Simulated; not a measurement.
Does relaxation matter for the field gradients of Sn7Os3?

Start: a structure deposited in the COD, taken as it stands.

Space group Im-3m (No. 229); a = 9.3850 Å.

| site | Wyckoff | site symmetry | x | y | z |
| --- | --- | --- | --- | --- | --- |
| Sn1 | 16f | .3m | 0.1600 | 0.1600 | 0.1600 |
| Sn9 | 12d | -4m.2 | 0.2500 | 0.0000 | 0.5000 |
| Os | 12e | 4m.m | 0.3400 | 0.0000 | 0.0000 |

One atom of each set is listed; the run and its k-mesh use a cell of 20 atoms with edges of 8.13, 8.13, 8.13 Å.

Method: Kohn–Sham DFT, PBE, plane waves and PAW, scalar-relativistic, 420 eV cutoff, Γ-centred 5×5×5 k-points, Fermi–Dirac smearing 0.05 eV.

The largest force at the start is 0.80 eV/Å. Relaxing the ions at fixed cell moves them by 0.038 Å at most (atom 17, Os) and 0.025 Å rms.

```tsv
site	moved (Å)	first shell before	first shell after	V_zz before (10²¹ V/m²)	η before
Sn1	0.020	3 Os at 2.71 Å, 4 Sn at 2.93–3.00 Å	3 Os at 2.74 Å, 4 Sn at 2.89–3.03 Å	14.11	0.00
Sn9	0.000	4 Os at 2.79 Å; also 4 Sn at 3.32 Å	4 Os at 2.77 Å; also 4 Sn at 3.32 Å	-20.8	0.00
Os	0.038	8 Sn at 2.71–2.79 Å, 1 Os at 3.00 Å	8 Sn at 2.74–2.77 Å, 1 Os at 2.93 Å	-13.81	0.00
```

Problem. How do the gradients change?

Solution. 

| site | V_zz after | η after | change of V_zz |
| --- | --- | --- | --- |
| Sn1 | 12.10 | 0.00 | -2.01 |
| Sn9 | -21.9 | 0.00 | -1.05 |
| Os | -16.17 | 0.00 | -2.36 |

The largest change of V_zz is on Os, from -13.81 to -16.17. In per cent, |V_zz| changes by -14 to +5 on Sn, +17 on Os (all sites that start above 2).

With no gap above 0.1 eV, as in a metal, the gradients can converge slowly in k. Spin–orbit coupling is left out, which by the program's warning shifts gradients at and beside heavy atoms such as Os by some per cent, and by up to a factor of two.
Before: At this cell the PBE pressure is 5 GPa, so with PBE the cell would grow if it were relaxed.
After: At this cell the principal stresses reach 5 GPa in size with PBE, which can matter for small gradients.

Time and hardware: of two timed runs behind this (inputs of 20 atoms), the shorter needed 45 s of wall time and the longer 1.8 min, on one thread of Intel Xeon Platinum 8488C (Sapphire Rapids). Launch command: `dft run input.yaml --threads 1 --pin off --max-ram 3072MiB --backend cpu --events-out ev --progress --plain --runs-dir out`. The hosts were shared with other jobs. The program was a development build.
